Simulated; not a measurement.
The system is TlNi2S2.

```
Tl Ni S
1.0
    -1.89600    1.89600    6.38500
     1.89600   -1.89600    6.38500
     1.89600    1.89600   -6.38500
Tl Ni S
1 2 2
Direct
  0.00000 0.00000 0.00000
  0.25000 0.75000 0.50000
  0.75000 0.25000 0.50000
  0.64000 0.64000 0.00000
  0.36000 0.36000 0.00000
```

* Program: an electronic-structure code
* Task: relaxation of cell and atoms
* Functional: PBEsol
* Dispersion: D4
* Potentials or basis: built-in PAW
* Cutoff: 420 eV (not typed: the program's choice for these potentials)
* k mesh: 10 × 10 × 10
* Occupations: fermi-dirac, width 0.05 eV
* Spin: collinear spin, ferromagnetic start
* Starting moments: [0.0, 1.0, 1.0, 0.0, 0.0] μB

At the start: volume 18.36 Å³/atom.

Question: How do energy, volume and symmetry change on relaxing?

Answer: It ends after 8 steps and the volume is 16.80 Å³/atom (-8.5 %); space group I4/mmm (No. 139, to 0.05 Å); moment 0.00 μB per cell.

Step by step:
```tsv
step	energy change (eV)	largest force (eV/Å)	volume (Å³)
1	0.0000	1.8410	91.81
2	-0.4215	1.2813	86.76
3	-0.5436	0.7436	81.60
4	-0.6078	0.0284	84.06
5	-0.6089	0.0019	84.27
6	-0.6097	0.0049	84.10
7	-0.6098	0.0005	84.02
8	-0.6080	0.0008	84.02
```

Final structure:
```cif
data_structure
_symmetry_space_group_name_H-M 'P 1'
_symmetry_Int_Tables_number 1
_cell_length_a 6.6786
_cell_length_b 6.6786
_cell_length_c 6.6786
_cell_angle_alpha 147.860
_cell_angle_beta 147.860
_cell_angle_gamma 46.091
_cell_volume 84.02
loop_
_atom_site_label
_atom_site_type_symbol
_atom_site_fract_x
_atom_site_fract_y
_atom_site_fract_z
_atom_site_occupancy
Tl1 Tl 0.00000 0.00000 0.00000 1
Ni1 Ni 0.25000 0.75000 0.50000 1
Ni2 Ni 0.75000 0.25000 0.50000 1
S1 S 0.65123 0.65123 0.00000 1
S2 S 0.34877 0.34877 0.00000 1
```

Caveat: the plane-wave basis is chosen anew once the cell has moved, so the energies of steps on either side of that aren't comparable; the PAW data sets come from PBE, with cores solved anew for the run's functional, which leaves a small shift of forces and pressure; the starting moments weren't kept.

The PBEsol+D4 cell relaxation behind this (5 atoms in its input) needed 2 min on 2 threads of Intel Xeon Platinum 8488C (Sapphire Rapids), with a peak memory of 0.82 GiB. Command: `dft run input.yaml --threads 2 --pin off --max-ram 5632MiB --backend cpu --events-out ev --progress --plain --runs-dir out`. The host was shared with other jobs. The program was a development build.
